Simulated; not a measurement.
**TiB2: the effect of functional**

Crystal: TiB2.

```
Ti B
1.0
     3.02920    0.00000    0.00000
    -1.51460    2.62336    0.00000
     0.00000    0.00000    3.22840
Ti B
1 2
Direct
  0.00000 0.00000 0.00000
  0.66667 0.33333 0.50000
  0.33333 0.66667 0.50000
```

Alike in all runs:

* Program: an electronic-structure code
* Task: band structure
* Potentials or basis: all-electron LAPW, scalar-relativistic
* Basis error allowed: 0.002 eV/atom
* k mesh: 10 × 10 × 8
* Occupations: fermi-dirac, width 0.05 eV
* Spin: no spin polarisation

| functional | cutoff | pressure (GPa) |
| --- | --- | --- |
| PBEsol | 282 eV (chosen from the basis error) | -5.1 |
| LDA | 285 eV (chosen from the basis error) | -11.2 |
| r2SCAN | 281 eV (chosen from the basis error) | -1.2 |
| PBE | 281 eV (chosen from the basis error) | ? |

What does the run with functional PBE give?

Pressure 0.3 GPa.

Timing: 4 timed runs behind this (inputs of 3 atoms) took 4.3 to 5.6 s of wall time each, on 2 threads of Arm Neoverse V1 or Arm Neoverse V2. The hosts were shared, so the times are rough. The program was a development build.
